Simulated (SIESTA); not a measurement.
**CuO in SIESTA: convergence with EnergyShift**

Crystal: CuO.

```
Cu O
1.0
     2.87950    0.00000    0.00000
     0.03907    2.87928    0.00000
     0.01750    0.01724    5.17634
Cu O
2 2
Direct
  0.98699 0.50655 0.99987
  0.48639 0.00099 0.50254
  0.99593 0.99062 0.74703
  0.00004 0.99172 0.25001
```

The cell comes from a database or a generator and needn't be the stable form of this composition.

The cell isn't the ideal one: atoms moved at random, drawn with an rms of 0.05 Å.

```yaml
Program: SIESTA 5.4.2
Task: single point
Functional: PBEsol
Potentials_or_basis: PseudoDojo 0.4 standard (PBEsol files)
Basis: DZP (energy shift 0.05 Ry; two zetas on semicore shells)
Grid_cutoff: 800 Ry
Energy_shift: 0.05 Ry
k_mesh: 7 × 7 × 4
Occupations: fermi-dirac, width 0.05 eV
Spin: no spin polarisation
```

These are the settings of the first run; the series varies EnergyShift, with any setting tied to it.

Hardware: 1 thread of Intel(R) Xeon(R) 6975P-C (Granite Rapids), on a shared host.

```csv
EnergyShift,"energy less the tightest run, at zero smearing (meV/atom)",pressure (GPa),largest force (eV/Å),SCF cycles,CPU time (s),peak memory (GiB)
0.05,3763.69,-53.08,0.441,13,13,0.23
0.03,1774.91,-26.96,0.589,13,15,0.24
0.02,1005.65,-12.73,0.633,13,17,0.25
0.01,430.93,-2.11,0.699,12,22,0.28
0.005,204.88,0.00,0.691,13,31,0.31
0.003,109.23,-0.26,0.690,13,38,0.33
0.002,56.21,-0.46,0.707,12,43,0.35
0.001,0.00,-0.11,0.707,12,60,0.39
```

Against the tightest run, the largest force stays within 0.005 eV/Å from 0.002 on. Not settled before the last step: the energy (to 1 meV/atom), the pressure (to 0.1 GPa). The tightest run that finished is the yardstick and may itself not be fully converged.

Caveat, for the tightest run too: short orbitals over semicore shells can move pressures by several GPa; the basis of atomic orbitals isn't converged, which shifts pressures, moduli and gaps; the run has no spin polarisation.
